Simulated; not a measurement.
# YCo2Ge2: the cost of one run

Program: an electronic-structure code. Level of theory: DFT PBE, scalar-relativistic, plane waves, PAW. These are calculated values, not measurements.

### 1 The structure to begin with

It takes space group I4/mmm (No. 139, tetragonal). Conventional cell: a = 3.931 Å, b = 3.931 Å, c = 10.051 Å, α = 90.00°, β = 90.00°, γ = 90.00°. Y (site symmetry 4/mmm) is surrounded by 8 Ge at 3.07 Å and 8 Co at 3.19 Å. Co (site symmetry -4m2) has 4 Ge at 2.31 Å as nearest neighbours. Ge (site symmetry 4mm) has 4 Co at 2.31 Å and 1 Ge at 2.59 Å as nearest neighbours.

As a file:

```cif
data_structure
_symmetry_space_group_name_H-M 'P 1'
_symmetry_Int_Tables_number 1
_cell_length_a 5.7429
_cell_length_b 5.7429
_cell_length_c 5.7429
_cell_angle_alpha 139.975
_cell_angle_beta 139.975
_cell_angle_gamma 57.892
_cell_volume 77.65
loop_
_atom_site_label
_atom_site_type_symbol
_atom_site_fract_x
_atom_site_fract_y
_atom_site_fract_z
_atom_site_occupancy
Y1 Y 0.00000 0.00000 0.00000 1
Co1 Co 0.75000 0.25000 0.50000 1
Co2 Co 0.25000 0.75000 0.50000 1
Ge1 Ge 0.62888 0.62888 0.00000 1
Ge2 Ge 0.37112 0.37112 0.00000 1
```

Starting moments: Co 1.50 μB.

### 2 First run, at the start cell

File input.yaml:

```yaml
crystal:
  lattice:
    - [-1.9653851079, 1.9653851079, 5.0255028353]
    - [1.9653851079, -1.9653851079, 5.0255028353]
    - [1.9653851079, 1.9653851079, -5.0255028353]
  atoms:
    - { symbol: "Y", position: [0.0, 0.0, 0.0] }
    - { symbol: Co, position: [0.75, 0.25, 0.5], spin: 1.5 }
    - { symbol: Co, position: [0.25, 0.75, 0.5], spin: 1.5 }
    - { symbol: Ge, position: [0.62888054, 0.62888054, 0.0] }
    - { symbol: Ge, position: [0.37111946, 0.37111946, 0.0] }
basis:
  ecutwfc: 420
  ecutrho_ratio: 4
kpoints:
  mp_grid: { grid: [14, 14, 14] }
hamiltonian:
  xc: pbe
scf:
  occupations: { method: gaussian, width: 0.05 }
output:
  forces: true
  stress: true
  eigenvalues: true
  populations: true
magnetization:
  spin_polarized: true
relax:
  f_tol: 0.01
  max_steps: 60
  cell: { stress_tol: 0.04 }
```

Started as:

```
dft run input.yaml --threads 2 --pin off --max-ram 5120MiB --backend cpu --events-out ev --progress --plain --runs-dir out
```

Q: Estimate wall time and peak memory on 2 threads of Intel Xeon 6975P-C (Granite Rapids), shared host.

About 3.1 min, with a peak of 1.4 GiB.
